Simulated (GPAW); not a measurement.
NiO:

```
Ni O
1.0
     0.00000    2.08590    2.08590
     2.08590    0.00000    2.08590
     2.08590    2.08590    0.00000
Ni O
1 1
Direct
  0.00000 0.00000 0.00000
  0.50000 0.50000 0.50000
```

```yaml
Program: GPAW 26.7.0
Task: relaxation of cell and atoms
Functional: LDA
Potentials_or_basis: the program's PAW data sets (release 1.2.1) made for this functional
Cutoff: 800 eV
Basis: pw
k_mesh: 11 × 11 × 11
Occupations: fermi-dirac, width 0.05 eV
Spin: collinear spin, ferromagnetic start
Starting_moments: "[1.0, 0.0] μB"
```

At the start: pressure -16.4 GPa; volume 9.08 Å³/atom.

**Question.** How do energy, volume and symmetry change on relaxing?

**Answer.** Over 23 steps the energy falls by 35.4 meV/atom and the volume is 8.43 Å³/atom (-7.1 %); space group Fm-3m (No. 225, to 0.05 Å); moment 0.30 μB per cell.

The path:
```tsv
step	energy change (eV)	largest force (eV/Å)	pressure (GPa)	volume (Å³)
1	0.0000	0.0000	-16.42	18.15
2	-0.0236	0.0000	-13.78	17.90
3	-0.0548	0.0000	-8.45	17.45
4	-0.0708	0.0000	-0.65	16.89
5	-0.0574	0.0000	8.56	16.35
6	-0.0588	0.0000	8.06	16.37
7	-0.0613	0.0000	7.12	16.42
8	-0.0644	0.0000	5.80	16.50
9	-0.0674	0.0000	4.18	16.59
10	-0.0697	0.0000	2.38	16.70
11	-0.0708	0.0000	0.52	16.82
12	-0.0706	0.0000	-1.32	16.94
13	-0.0706	0.0000	-1.30	16.94
14	-0.0706	0.0000	-1.27	16.93
15	-0.0706	0.0000	-1.22	16.93
16	-0.0706	0.0000	-1.15	16.93
17	-0.0707	0.0000	-1.07	16.92
18	-0.0707	0.0000	-0.98	16.91
19	-0.0708	0.0000	-0.87	16.91
20	-0.0708	0.0000	-0.74	16.90
21	-0.0708	0.0000	-0.59	16.89
22	-0.0709	0.0000	-0.40	16.88
23	-0.0709	0.0000	-0.18	16.86
```

Final structure:
```
Ni O
1.0
     0.00000    2.03531    2.03531
     2.03531    0.00000    2.03531
     2.03531    2.03531    0.00000
Ni O
1 1
Direct
  0.00000 0.00000 0.00000
  0.50000 0.50000 0.50000
```

Caveat: each step starts from the last one's moments, so a moment once lost doesn't come back; the stock nickel data set gives pressures a few GPa off other programs; the real-space grid changes only in steps as the cell moves.

Cost: the LDA cell relaxation behind this (2 atoms in its input) took 12 min (wall time) on one thread of Arm Neoverse V1. The host was shared, so the time is rough.
